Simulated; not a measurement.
# LaBi (Fm-3m): a series of runs

Aim: see how the results for LaBi move with the level of theory and the settings. Levels: r2SCAN50, HF, RPBE, PBE, PBE0. Tasks: single point.

Everything below comes from runs of the program. Logs are shortened: lines on timing, memory, paths and dates and some standing lists are left out, and cuts for length are marked.

### Step 1. The crystal as given

The structure is cubic, space group Fm-3m (No. 225). Conventional cell: a = 6.565 Å, b = 6.565 Å, c = 6.565 Å, α = 90.00°, β = 90.00°, γ = 90.00°. Bi (site symmetry m-3m) has 6 La at 3.28 Å as nearest neighbours. Around La (site symmetry m-3m) lie 6 Bi at 3.28 Å.

### Step 2. Single point, r2SCAN50

Contents of input.yaml:

```yaml
crystal:
  lattice:
    - [0.0, 3.2825, 3.2825]
    - [3.2825, 0.0, 3.2825]
    - [3.2825, 3.2825, 0.0]
  atoms:
    - { symbol: Bi, position: [0.5, 0.5, 0.5] }
    - { symbol: La, position: [0.0, 0.0, 0.0] }
hamiltonian:
  xc: r2scan50
  pseudopotentials: { kind: paw }
kpoints:
  mp_grid: { grid: [4, 4, 4] }
scf:
  occupations: { method: fermi_dirac, width: 0.05 }
output:
  forces: true
  stress: true
  eigenvalues: true
  write_density: true
  write_potential: true
  elf: true
  volumetric_format: npy
```

Potentials or basis: built-in PAW.

Started as:

```console
> dft run input.yaml --threads 2 --pin off --max-ram 5632MiB --backend cpu --events-out ev --progress --plain --runs-dir out
```

Standard output:

```text
Warning: output.stress: scf.convergence.dr2_threshold = 1e-7 eV (the SCF's general default) is looser than the 2e-10 eV advised for a printed stress (1e-10 eV for each atom of the cell: 2). What an SCF threshold leaves in a stress goes as its square root, and in the free energy as the threshold itself, and one threshold admits the most on a small cell: of the crystals measured, under no hybrid functional and no lock of the moments, on runs that ended without the residual-converged pass, on stresses that held no estimate of that error, the worst erred by over 100 MPa in a component at 1e-7 eV an atom and by under 5 at 1e-10. Set scf.convergence.dr2_threshold to 2e-10 eV or tighter. The threshold is an SCF's pass mark: one that does not reach it within its budget of iterations ends unconverged, or closes short of it on a stop that the run arms, and scf.convergence.dr2_threshold's page says what that costs each kind of run
Warning: output.stress: scf.exx.energy_threshold = 1e-6 eV is looser than the 2e-8 eV advised for a stress under a hybrid functional (1e-8 eV for each atom of the cell: 2). Every SCF of the exchange loop can meet its threshold on dr2 while the loop round them stops early: no threshold on dr2 bounds what that leaves in the stress. Set scf.exx.energy_threshold to 2e-8 eV or tighter. The threshold is the loop's pass mark: a loop that does not reach it within its budget of cycles ends unconverged, and scf.exx.energy_threshold's page has the law
Warning: RAYON_NUM_THREADS=2 ignored (pool sized by the plan → 2); use --threads N
Engine: dft, aarch64-unknown-linux-gnu
Pseudopotentials: kind: paw
Pseudopotential: Bi, paw, valence charge 15, recommended cutoff 500 eV (meta_gga), Bi.paw
Pseudopotential: La, paw, valence charge 11, recommended cutoff 500 eV (meta_gga), La.paw
Functional definition: r2SCAN50
  parameter a = 0.5
  parameter k0 = 0.174
  parameter k1 = 0.065
  parameter a1 = 4.9479
  exchange = (1 - a)*r2scan_x(k0 = k0, k1 = k1, a1 = a1) + a*exact_x
  correlation = r2scan_c
Crystal: 2 atoms, lattice volume = 70.737 Å³
Basis set: ecut = 500 eV, 1807 PW (Γ), exchange–correlation on 144×144×144 points (64 copies of the dense FFT grid, shifted against one another)
Bands: 17, of which v1, the nominal top of the filled ones, is band 13 counted from 1 (12 counted from 0)
Symmetry: 48 space group operations
Space group: Fm-3m (ITA 225), of the structure as read, at distance tolerance 4.1e-5 Å
k-points: 8 of 64
Non-local potential: Bi, projectors of the file, l = 0: 2, l = 1: 2, l = 2: 2, l = 3: 2
Non-local potential: La, projectors of the file, l = 0: 3, l = 1: 2, l = 2: 2, l = 3: 3
PAW form: soft (Blöchl's): semilocal exchange-correlation on the pseudo side does not see the compensation charge
PAW frozen core: Bi, regenerated for the run's functional, and the local potential with it (the file was generated under x = pbe(κ = 0.804, μ = 0.2195149727645171), c = pbe(β = 0.06672455060314922))
PAW frozen core: La, regenerated for the run's functional, and the local potential with it (the file was generated under x = pbe(κ = 0.804, μ = 0.2195149727645171), c = pbe(β = 0.06672455060314922))
PAW one-centre angular grid: Bi, 590 points (default); XC on 160 Gauss nodes
PAW one-centre angular grid: La, 974 points (default); XC on 160 Gauss nodes
Initial density: superposition of atomic densities (neutral atoms: chi_scale 0, normalization atom), corrected by the library's trained network
Initial wavefunctions: pseudopotential atomic-orbital guess
Functional: x = r2scan, c = r2scan; τ floored in thin density (d = 2e-4 eV/Å³), warm-up for x = 0.5 r2scan + 0.5 exact, c = r2scan; τ floored in thin density (d = 2e-4 eV/Å³)
[... 71 lines left out ...]
SCF iter   1: F=—  HF=-18673.831449 eV  |F-HF|=—  |Δ(HF+E_count)|=         —  Δρ=1.38e-5  dr2=1.45e-7  dr2_τ=2.09e-9  ethr=9.71e-8  ⟨swp⟩=9.5  Hψ=388  notcnv=0
preconditioner: auto → none  [insulator: Δε(μ)=1.132 eV  Ē_g=7.613 eV  σ=0.050 eV  W_gap=1.00  n_scr=14 (ndim 8)  ℏωp=10.8 eV  f_vac=0.000  D(μ)=0.00/eV (n_scr^D=0)]
SCF iter   2: F=—  HF=-18673.831449 eV  |F-HF|=—  |Δ(HF+E_count)|=   9.69e-8  Δρ=6.02e-6  dr2=4.21e-8  dr2_τ=7.07e-10  ethr=4.94e-10  ⟨swp⟩=6.4  Hψ=465  notcnv=0  defer=6
SCF iter   3: F=—  HF=-18673.831449 eV  |F-HF|=—  |Δ(HF+E_count)|=   5.50e-9  Δρ=2.75e-6  dr2=1.26e-8  dr2_τ=5.94e-10  ethr=1.52e-10  ⟨swp⟩=5.9  Hψ=458  notcnv=0  defer=8
SCF iter   4: F=-18673.831449 eV  HF=-18673.831449 eV  |F-HF|=1.34e-9  |Δ(HF+E_count)|=   5.51e-9  Δρ=9.71e-7  dr2=1.45e-9  dr2_τ=1.27e-11  ethr=4.07e-11  ⟨swp⟩=4.9  Hψ=342  notcnv=0  defer=14
SCF 7 converged in 4 iterations: F = -18673.831449 eV  dr2 = 1.45e-9
  Residual-converged pass: ⟨swp⟩=3.8  Hψ=350  notcnv=0  max |occ|·‖R‖ = 2.3e-6 eV (tolerance 2.4e-6 eV)  dr2=1.43e-9  dr2_τ=1.02e-11  dr2_onsite=1.46e-10  max |Δocc| = 5.7e-14
hybrid outer 2: dexx = +1.186e-7 eV, tail = 4.54e-9 eV, Δε = 6.91e-4 eV (about 4.33e-5 eV left of the loop's levels)
hybrid SCF converged: 2 outer / 12 inner (+0 warm-up), last move |dexx| = 1.19e-7 eV, tail = 4.54e-9 eV
Stability not checked: this state was not tested for a lower state beside it, because the functional holds exact exchange (a hybrid, or Hartree-Fock), whose exchange loop this test does not read (fock_operator; see scf.lower_state_search)
Free energy (F): -18673.831449 eV
Frozen-core exchange: fock
Harris-Foulkes:  -18673.831449 eV  (|F-HF|=1.34e-9)
Internal energy: -18673.831447 eV  (E = F + TS)
E sigma→0 (E₀):  -18673.831448 eV
Entropy (-TS):   -0.000001 eV (-0.001 meV/atom)
Fermi energy:    10.379654 eV
--- Per-component energies (eV) ---
  E_band       = -248.588016
  E_kinetic    = 494.245761
  E_local      = -1935.181819  (includes V_loc(G=0)·N_el)
  E_nonlocal   = 650.672017
  E_hartree    = 646.085604
  E_xc         = -151.865535
  E_vxc        = -167.785372  (∫ρ·V_xc dr)
  E_exx        = -135.598488  (= α·E_x^exact, valence–valence)
  E_paw        = -16108.380642  (= ΣΔE_a)
  E_vpaw       = -317.968993  (= ΣTr[D̂ρ^β])
  E_aug_tail   = -0.000259  (compensation charges beyond the density's cutoff)
  E_vtau       = 6.455400  (kinetic-family band-sum trace: ∫τ·v_τ [+ j·A + Jᵃ·Aᵃ] dr)
  E_ewald      = -2134.146045
  E_core_change = 0.337960  (= ΣΔE_core)
  E_smearing   = -0.000001  (= −TS)
  E_closure    = -0.000001  (closes the sum)
  Σ components = -18673.831449   (vs F -18673.831449, Δ=3.64e-12)
--- Forces (eV/Å), atoms counted from 1 ---
  atom   1  Bi     0.00000000    -0.00000000     0.00000000
  atom   2  La    -0.00000000     0.00000000    -0.00000000
  max |Σ_I F_I| component: 6.32e-29 eV/Å
--- Stress (GPa, compression-positive) ---
        2.298245      -0.000000      -0.000000
       -0.000000       2.298245      -0.000000
       -0.000000       0.000000       2.298245
  P = ⅓ Tr σ = 2.2982 GPa (22.982 kbar)
--- Band table (eV; the first three rows and the last of 8) ---
  k-point 0: bands = ["-29.3688", "-16.3942", "-16.3942", "-16.3399", "-16.3399", "-16.3399", "-10.5238", "-10.5238", "-10.5238", "-3.5991", "9.8140", "9.8140", "9.8140", "12.8274", "12.8274", "12.8274", "13.3873"]
  k-point 1: bands = ["-29.3580", "-16.4046", "-16.4046", "-16.3395", "-16.3356", "-16.3356", "-10.7602", "-10.4999", "-10.4999", "-2.9092", "6.7242", "7.9543", "7.9543", "13.3139", "13.7000", "13.7000", "16.0054"]
  k-point 2: bands = ["-29.3468", "-16.4153", "-16.4153", "-16.3393", "-16.3308", "-16.3308", "-10.9731", "-10.4763", "-10.4763", "-2.1126", "4.8252", "6.9457", "6.9457", "14.6116", "15.1336", "15.1336", "15.6478"]
  k-point 7: bands = ["-29.3420", "-16.4039", "-16.3777", "-16.3355", "-16.3355", "-16.3238", "-10.7284", "-10.7284", "-10.6425", "-2.6373", "6.8123", "7.1432", "7.1432", "14.0578", "14.0578", "15.4462", "15.8782"]
```

v_z.tsv:

```text
# z_ang	v_es[eV]	v_tot[eV]
# format = dft-planar-average/11
# xc	r2scan50
# density_cutoff_ev	2000
# datasets	Bi=:simpson_from_first_knot:soft:fock:shift=0	La=:simpson_from_first_knot:soft:fock:shift=0
# lattice	0.000000000	3.282500000	3.282500000
# lattice	3.282500000	0.000000000	3.282500000
# lattice	3.282500000	3.282500000	0.000000000
# sites	2
# site	83	3.282500000	3.282500000	3.282500000
# site	57	0.000000000	0.000000000	0.000000000
0.000000	3.087574e0	-2.547074e0
0.128949	3.098212e0	-2.529733e0
0.257898	3.173656e0	-2.448350e0
0.386846	3.404924e0	-2.229710e0
0.515795	3.863643e0	-1.791500e0
0.644744	4.561809e0	-1.095153e0
[... 28 lines left out ...]
4.384258	3.173656e0	-2.448350e0
4.513207	3.098212e0	-2.529733e0
```

It took 56 s on 2 threads of Arm Neoverse V1, shared host; peak memory 1.3 GiB.

Results:

- Free energy: -18673.8314 eV
- Pressure: 2.3 GPa
- Band gap on the k mesh: 1.13 eV, indirect (least direct gap 2.19 eV)

Caveat: the magnetic or orbital state may not be the lowest; spin-orbit coupling is left out, which as a rule narrows the gap of such compounds by several tenths of an eV; the PAW data sets come from PBE, with cores solved anew for the run's functional, which leaves a small shift of forces and pressure; the thresholds are loose for stress. A k mesh can miss the band edges.

### Step 3. Single point, HF

input.yaml, as its differences from that of step 2:

```diff
@@ -9,3 +9,3 @@
 hamiltonian:
-  xc: r2scan50
+  xc: hf
   pseudopotentials: { kind: paw }
```

Potentials or basis: built-in PAW.

Started as:

```console
> dft run input.yaml --threads 2 --pin off --max-ram 5632MiB --backend cpu --events-out ev --progress --plain --runs-dir out
```

It took 36 s on 2 threads of Arm Neoverse V1, shared host; peak memory 0.92 GiB.

It converged, with:

- Free energy: -18442.6997 eV
- Pressure: 9.4 GPa
- Band gap on the k mesh: 3.54 eV, indirect (least direct gap 4.90 eV)

Levels at points of the mesh, in eV from the valence-band top:
```
             k point  band 10  band 11  band 12  band 13  band 14  band 15  band 16  band 17
  (0.00, 0.00, 0.00)   -15.30     0.00     0.00     0.00     5.70     5.70     5.70     6.13
 (0.00, 0.00, -0.50)   -13.42    -5.80    -3.28    -3.28     7.63     8.45     8.45     8.94
(0.00, -0.50, -0.50)   -14.47    -3.75    -1.35    -1.35     3.54     7.49     9.22     9.45
```

Caveat: the magnetic or orbital state may not be the lowest; spin-orbit coupling is left out, which as a rule narrows the gap of such compounds by several tenths of an eV; the PAW data sets come from PBE, with cores solved anew for the run's functional, which leaves a small shift of forces and pressure; the thresholds are loose for stress. A k mesh can miss the band edges.

(Continued in part 2 of 2.)
